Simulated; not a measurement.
input.yaml

```yaml
crystal:
  lattice:
    - [3.5635277021, 0.0, 0.0]
    - [0.0, 3.5635277021, 0.0]
    - [0.0, 0.0, 3.5635277021]
  atoms:
    - { symbol: Al, position: [0.0, 0.0, 0.0] }
    - { symbol: Co, position: [0.0, 0.5, 0.5] }
    - { symbol: Co, position: [0.5, 0.0, 0.5] }
    - { symbol: Co, position: [0.5, 0.5, 0.0] }
    - { symbol: C, position: [0.5, 0.5, 0.5] }
basis:
  ecutwfc: 420
kpoints:
  mp_grid: { grid: [10, 10, 10] }
hamiltonian:
  xc: pbe
scf:
  occupations: { method: gaussian, width: 0.1 }
output:
  forces: true
  stress: true
  eigenvalues: true
```

It can be run as
```bash
dft run input.yaml --threads 1 --pin off --backend cpu --events-out ev --progress --plain --runs-dir out  # memory cap (--max-ram) not shown
```

All numbers below come from DFT PBE, scalar-relativistic, plane waves, PAW.

Part of what the program printed, abridged:

```
Pseudopotentials: kind: paw
Pseudopotential: Al, paw, valence charge 3, recommended cutoff 420 eV (normal)
Pseudopotential: Co, paw, valence charge 17, recommended cutoff 420 eV (normal)
Pseudopotential: C, paw, valence charge 4, recommended cutoff 420 eV (normal)
Functional definition: PBE
Crystal: 5 atoms, lattice volume = 45.252 Å³
Basis set: ecut = 420 eV, 895 PW (Γ), exchange–correlation on 48×48×48 points (8 copies of the dense FFT grid, shifted against one another)
Bands: 35, of which v1, the nominal top of the filled ones, is band 29 counted from 1 (28 counted from 0)
Symmetry: 48 space group operations
Space group: Pm-3m (ITA 221), of the structure as read, at distance tolerance 3.6e-5 Å
k-points: 56 of 1000
Initial density: superposition of atomic densities (neutral atoms: chi_scale 0, normalization atom), corrected by the library's trained network
Initial wavefunctions: pseudopotential atomic-orbital guess
Functional: x = pbe(κ = 0.804, μ = 0.21951497), c = pbe(β = 0.06672455)
SCF iter   1: F=—  HF=-16167.338968 eV  |F-HF|=—  |Δ(HF+E_count)|=         —  Δρ=4.64e-3  dr2=6.32e-3  ethr=1.77e-3  ⟨swp⟩=5.8  Hψ=7466  notcnv=0
SCF iter   2: F=—  HF=-16167.337389 eV  |F-HF|=—  |Δ(HF+E_count)|=   1.58e-3  Δρ=2.08e-3  dr2=1.41e-3  ethr=1.09e-5  ⟨swp⟩=2.5  Hψ=3698  notcnv=0
SCF iter   3: F=—  HF=-16167.336316 eV  |F-HF|=—  |Δ(HF+E_count)|=   1.07e-3  Δρ=7.31e-4  dr2=2.37e-4  ethr=2.42e-6  ⟨swp⟩=1.7  Hψ=2218  notcnv=0
SCF iter   4: F=—  HF=-16167.336257 eV  |F-HF|=—  |Δ(HF+E_count)|=   5.88e-5  Δρ=2.48e-4  dr2=1.78e-5  ethr=4.09e-7  ⟨swp⟩=2.0  Hψ=2534  notcnv=0
SCF iter   5: F=—  HF=-16167.335803 eV  |F-HF|=—  |Δ(HF+E_count)|=   4.54e-4  Δρ=5.41e-5  dr2=9.38e-7  ethr=3.07e-8  ⟨swp⟩=2.0  Hψ=2182  notcnv=0
SCF iter   6: F=-16167.335803 eV  HF=-16167.335803 eV  |F-HF|=1.27e-8  |Δ(HF+E_count)|=   3.48e-7  Δρ=1.28e-5  dr2=5.50e-8  ethr=1.72e-10  ⟨swp⟩=5.4  Hψ=8999  notcnv=0
SCF 1 converged in 6 iterations: F = -16167.335803 eV  dr2 = 5.50e-8
SCF converged after 6 iterations
Free energy (F): -16167.335803 eV
Harris-Foulkes:  -16167.335803 eV  (|F-HF|=1.27e-8)
Internal energy: -16167.328191 eV  (E = F + TS)
E sigma→0 (E₀):  -16167.331997 eV
Entropy (-TS):   -0.007611 eV (-1.522 meV/atom)
Fermi energy:    18.701099 eV
--- Per-component energies (eV) ---
  E_band       = -680.084358
  E_kinetic    = 1502.730665
  E_local      = -10121.044264  (includes V_loc(G=0)·N_el)
  E_nonlocal   = 1408.870351
  E_hartree    = 4368.669862
  E_xc         = -574.388576
  E_vxc        = -717.167262  (∫ρ·V_xc dr)
  E_paw        = -5119.827501  (= ΣΔE_a)
  E_vpaw       = -1490.805285  (= ΣTr[D̂ρ^β])
  E_aug_tail   = 0.000211  (compensation charges beyond the density's cutoff)
  E_ewald      = -7632.338939
  E_smearing   = -0.007611  (= −TS)
--- Forces (eV/Å), atoms counted from 1 ---
  atom   1  Al     0.00000000     0.00000000     0.00000000
  atom   2  Co     0.00000000     0.00000000     0.00000000
  atom   3  Co     0.00000000     0.00000000     0.00000000
  atom   4  Co     0.00000000     0.00000000     0.00000000
  atom   5  C      0.00000000     0.00000000     0.00000000
--- Stress (GPa, compression-positive) ---
       39.459673       0.000000       0.000000
        0.000000      39.459673       0.000000
        0.000000       0.000000      39.459673
  P = ⅓ Tr σ = 39.4597 GPa (394.597 kbar)
--- Band table (eV; the first three rows and the last of 56) ---
  k-point 0: bands = ["-76.5635", "-76.5104", "-76.5104", "-40.4247", "-40.4247", "-40.4247", "-39.5961", "-39.5961", "-39.5961", "-39.5772", "-39.5772", "-39.5772", "3.2640", "9.7387", "14.3870", "14.3870", "14.3870", "14.4107", "14.4107", "14.4107", "14.6862", "14.6862", "17.1978", "17.1978", "17.3567", "17.3567", "17.3567", "18.5597", "18.5597", "18.5597", "18.8577", "22.3816", "22.3816", "22.3816", "23.0463"]
  k-point 1: bands = ["-76.5623", "-76.5115", "-76.5104", "-40.4240", "-40.4240", "-40.4233", "-39.5978", "-39.5960", "-39.5960", "-39.5780", "-39.5780", "-39.5774", "3.3502", "9.7984", "13.8225", "14.0654", "14.0654", "14.4158", "14.6764", "14.6764", "14.7739", "14.7966", "17.1990", "17.2658", "17.3208", "17.3603", "17.3603", "18.5598", "18.6234", "18.6234", "18.8010", "22.1573", "22.5088", "22.5088", "23.2431"]
  k-point 2: bands = ["-76.5590", "-76.5148", "-76.5103", "-40.4222", "-40.4222", "-40.4196", "-39.6023", "-39.5956", "-39.5956", "-39.5801", "-39.5801", "-39.5780", "3.5931", "9.9287", "12.9040", "13.7384", "13.7384", "14.4950", "14.6555", "14.8536", "14.8536", "15.0236", "17.1995", "17.2201", "17.2230", "17.3618", "17.3618", "18.5602", "18.6346", "18.8155", "18.8155", "22.1015", "22.8500", "22.8500", "23.3549"]
  k-point 55: bands = ["-76.5281", "-76.5281", "-76.5281", "-40.6191", "-40.3032", "-40.3032", "-39.6852", "-39.6852", "-39.6852", "-39.5065", "-39.5065", "-39.5065", "6.8885", "10.0558", "10.0558", "10.0558", "12.3693", "15.8489", "15.8489", "15.8489", "15.8942", "15.8942", "15.8942", "16.3728", "16.3728", "16.3728", "17.8457", "17.8457", "18.5783", "18.5783", "18.5783", "21.0769", "21.0769", "21.0769", "22.1818"]
```

The run converged.

The PBE single point behind this (5 atoms in its input) needed 3.5 s of wall time on one thread (processor not recorded). The program was a development build.
